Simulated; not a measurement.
NbPd3: stiffness from a series of strains

```yaml
crystal:
  lattice:
    - [-1.93500, 1.93500, 3.98000]
    - [1.93500, -1.93500, 3.98000]
    - [1.93500, 1.93500, -3.98000]
  atoms:
    - { symbol: Nb, position: [0.00000, 0.00000, 0.00000] }
    - { symbol: Pd, position: [0.75000, 0.25000, 0.50000] }
    - { symbol: Pd, position: [0.25000, 0.75000, 0.50000] }
    - { symbol: Pd, position: [0.50000, 0.50000, 0.00000] }
```

Atom numbers follow the list: Nb1, Pd2, Pd3, Pd4.

The geometry is COD entry 1522416, unchecked; take it as a test cell.

Spin polarisation is left out, and whether a magnetic state lies lower isn't shown here.

Computed with DFT, LDA, all-electron LAPW, scalar-relativistic.

The runs use a Γ-centred 15×15×15 k mesh, Fermi–Dirac smearing of 0.03 eV, basis error target 0.5 meV/atom, no spin polarisation.

The strain is applied along the Cartesian axes of the cell as listed (the other components stay zero). Fractional coordinates are held (clamped ions).

σ is the change of stress from the unstrained cell, whose pressure is -4.41 GPa (positive in compression); in σ tension is positive, so slopes are stress–strain coefficients at that pressure. In a metal the k mesh adds noise.

Only quantities that a quadratic follows smoothly over the whole series are listed; rougher ones are left out.

| εzz | σzz (GPa) | σxx (GPa) |
| --- | --- | --- |
| -0.0200 | -6.96 | -3.70 |
| -0.0100 | -3.39 | -1.77 |
| 0.0000 | 0.00 | 0.00 |
| 0.0200 | 6.18 | 3.14 |

(1) Fit the series and read off the stiffness at zero strain.

(2) One run, at εzz = 0.0100, is withheld. Predict its row.

Answers

(1) Least-squares fits y = p0 + p1 x + p2 x² to the rows give σzz (GPa): p1 = 329, p2 = -970; σxx (GPa): p1 = 171, p2 = -710. So C33 = 329 GPa and C13 = 171 GPa, for these axes.

(2) The fits give 3.19, 1.64; the run gave 3.19, 1.63.

Timing: 5 timed runs behind this (inputs of 4 atoms) took 7.1 to 11 min of wall time each (median 8.3 min), on one thread of AMD EPYC 7R43 (Zen 3) or Arm Neoverse V1. Launch command: `dft run input.yaml --threads 1 --pin off --max-ram 4096MiB --backend cpu --events-out ev --progress --plain --runs-dir out`. The hosts were shared, and the program was a development build.
